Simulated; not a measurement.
# Spin–orbit splittings in ZrRh

```yaml
crystal:
  lattice:
    - [3.28272, 0.00000, 0.00000]
    - [0.00000, 3.28272, 0.00000]
    - [0.00000, 0.00000, 3.28272]
  atoms:
    - { symbol: Zr, position: [0.50000, 0.50000, 0.50000] }
    - { symbol: Rh, position: [0.00000, 0.00000, 0.00000] }
```

Atoms are numbered in the order listed.

Structure from Materials Project entry mp-2808 (possibly hypothetical), not relaxed further.

Spin polarisation is left out, and whether a magnetic state lies lower isn't shown here.

All numbers are computed: DFT, PBE, all-electron LAPW, scalar-relativistic; DFT, PBE, all-electron LAPW, Dirac equation with spin-orbit coupling.

The runs use a Γ-centred 12×12×12 k mesh, Fermi–Dirac smearing of 0.05 eV, basis error target 1 meV/atom, no spin polarisation.

Levels between -8 and 2 eV, each run counted from its own valence-band top where it has a gap, else its Fermi level. Scalar levels are listed once for both spins; with the coupling every spinor state is counted. Levels near the edges of the range can cross them.

**Question.** At Γ (0.000, 0.000, 0.000) the scalar-relativistic levels are -6.96, -4.99 (×2), -2.36 (×3), 1.06 (×2). What are they with spin–orbit coupling?

**Answer.** -6.97 (×2), -5.00 (×4), -2.45 (×4), -2.22 (×2), 1.06 (×4).

**Question.** At X (0.000, 0.500, 0.000) the scalar-relativistic levels are -3.95, -3.62, -3.54, -2.46 (×2), -1.84, -1.23, 0.17, 0.79 (×2). What are they with spin–orbit coupling?

**Answer.** -3.96 (×2), -3.65 (×2), -3.54 (×2), -2.56 (×2), -2.39 (×2), -1.82 (×2), -1.23 (×2), 0.18 (×2), 0.73 (×2), 0.84 (×2).

**Question.** At R (0.500, 0.500, 0.500) the scalar-relativistic levels are -3.29 (×3), -2.19 (×3), -0.98 (×2). What are they with spin–orbit coupling?

**Answer.** -3.33 (×4), -3.26 (×2), -2.31 (×2), -2.14 (×4), -0.98 (×4).

Of two timed runs behind this (inputs of 2 atoms), the shorter took 15 s of wall time and the longer 2.2 min, on one thread (processor not recorded). Launch command: `dft run input.yaml --threads 1 --pin off --max-ram 2048MiB --backend cpu --events-out ev --progress --plain --runs-dir out`. The program was a development build.
